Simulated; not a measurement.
Debugging a calculation of SrC2

Intended: SrC2, PBE, plane waves and PAW. The input:

```yaml
crystal:
  lattice:
    - [-2.05715, 2.05715, 3.383]
    - [2.05715, -2.05715, 3.383]
    - [2.05715, 2.05715, -3.383]
  atoms:
    - { symbol: Sr, position: [0.0, 0.0, 0.0] }
    - { symbol: C, position: [0.412, 0.412, 0.0] }
    - { symbol: C, position: [0.588, 0.588, 0.0] }
basis:
  ecutwfc: 420
kpoints:
  mp_grid: { grid: [10, 10, 10] }
hamiltonian:
  xc: pbe
  hubbard: { sites: [{ species: C, l: f, u_eff: 4.0 }] }
scf:
  occupations: { method: gaussian, width: 0.02 }
output:
  forces: true
  stress: true
  eigenvalues: true
```

The program printed:

```text
Error: inconsistent input (hamiltonian.hubbard.sites[].l, hamiltonian.hubbard.sites[].shell): the file of C doesn't list 4f, and it can't be added: PBE doesn't bind the shell 4f of the free atom, whose level lies at +1.13 eV. Type an atom or ion with it (hamiltonian.pseudopotentials.projection_atoms), take another file or name another shell
```

Task: What is wrong, and how is it cured?

Result: The fault is a Hubbard U on a shell that the atom lacks. The term needs an orbital to project on. The cure is the entry removed.

Fix:

```diff
 hamiltonian:
-  hubbard: { sites: [{ species: C, l: f, u_eff: 4.0 }] }
```

Result of the mended run: a pressure of 7.05 GPa, a largest force of 6.554 eV/Å, a gap on the mesh of 1.92 eV.